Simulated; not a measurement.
Energy ranking of BiBr3 structures

All numbers below come from DFT PBE, scalar-relativistic, plane waves, PAW. All cells share a 420 eV cutoff and Γ-centred k meshes spaced at most about 0.3 Å⁻¹ (about 0.25 or finer for metals, 2π included). No spin polarisation.

Formation energies are uncorrected and refer to the elements' standard structures at the same level. The references include crystalline Br.

These are static total energies at zero pressure. Only the structures computed here compete, so a lower one can exist. Weakly bound directions are ill-defined at this level, which has no dispersion term (C2/m, P4/mbm), and this can change margins and order among such cells. Spin–orbit coupling, which can matter for Bi, is left out. Kohn–Sham gaps at this level usually fall short of measured ones. The missing spin–orbit coupling can work the other way here. The zero gap of P4/mbm, Pm-3m, P6/mmm may come from the functional, which often closes small gaps. The reference form of Br is held partly by dispersion forces, which this level lacks.

Invented guesses and database cells were relaxed alike, and ends that match in structure were merged. ΔE counts from the first row. Coordination counts Br atoms around Bi (those within 1.25 times the shortest such distance or 1.15 times the sum of covalent radii; a plus sign parts nearer from farther groups; the shortest distance is added where it is long for a bond). The ends were matched against large subsets of the Crystallography Open Database and the Materials Project, so a missing match doesn't prove that a structure is unreported.

```tsv
#	reached from	type and space group	atoms	Å³/atom	coordination	ΔE (meV/atom)	gap on mesh (eV)	in databases
1	a cell as deposited in COD	C2/m (No. 12)	8	43.4	Bi 6	0	2.89	COD
2	Ti3Ag type (P4/mmm) distorted into a subgroup	P4/mbm (No. 127)	8	31.2	Bi 4+4	470	0.00	no match
3	BiF3 (D0_3) type (Fm-3m)	BiF3 (D0_3), Fm-3m (No. 225)	4	26.5	Bi 8+6 from 3.3 Å	580	0.40	no match
4	Cu3Au (L1_2) type (Pm-3m)	Pm-3m (No. 221)	4	27.1	Bi 12 from 3.4 Å	755	0.00	no match
5	random cell	P6/mmm (No. 191)	4	31.9	Bi 6	797	0.00	no match
```

The lowest: Space group C2/m (No. 12), monoclinic, a = 7.396 Å, b = 12.829 Å, c = 7.700 Å, β = 108.3°. Bi has 6 Br at 2.91 Å; Br on a site of symmetry m is surrounded by 2 Bi at 2.91 Å; Br on a site of symmetry 1 has 2 Bi at 2.91 Å. Its energy over the elements is −0.772 eV/atom. It is a structure that the Crystallography Open Database (COD) lists.

```cif
data_structure
_symmetry_space_group_name_H-M 'C2/m'
_symmetry_Int_Tables_number 12
_cell_length_a 7.3964
_cell_length_b 12.8287
_cell_length_c 7.7003
_cell_angle_alpha 90.000
_cell_angle_beta 108.285
_cell_angle_gamma 90.000
_cell_volume 693.75
loop_
_atom_site_label
_atom_site_type_symbol
_atom_site_symmetry_multiplicity
_atom_site_Wyckoff_symbol
_atom_site_fract_x
_atom_site_fract_y
_atom_site_fract_z
_atom_site_occupancy
Bi1 Bi 4 g 0.00000 0.16629 0.00000 1
Br1 Br 4 i 0.21338 0.00000 0.23152 1
Br2 Br 8 j 0.75433 0.18029 0.22898 1
```

The second: Space group P4/mbm (No. 127), tetragonal, a = 7.276 Å, c = 4.707 Å. Bi has 4 Br at 2.92 Å and 4 Br at 3.64 Å; around Br on a site of symmetry m2m lie 2 Bi at 2.92 Å and 5 Br at 3.45–3.59 Å; around Br on a site of symmetry 4/m lie 8 Br at 3.59 Å and 4 Bi at 3.64 Å. Counting Br atoms around Bi, the first has Bi 6 and the second has Bi 4+4. Cells relaxed within their symmetry can be saddle points. Some candidate types were left out of the draw beforehand, so a known form may be missing.
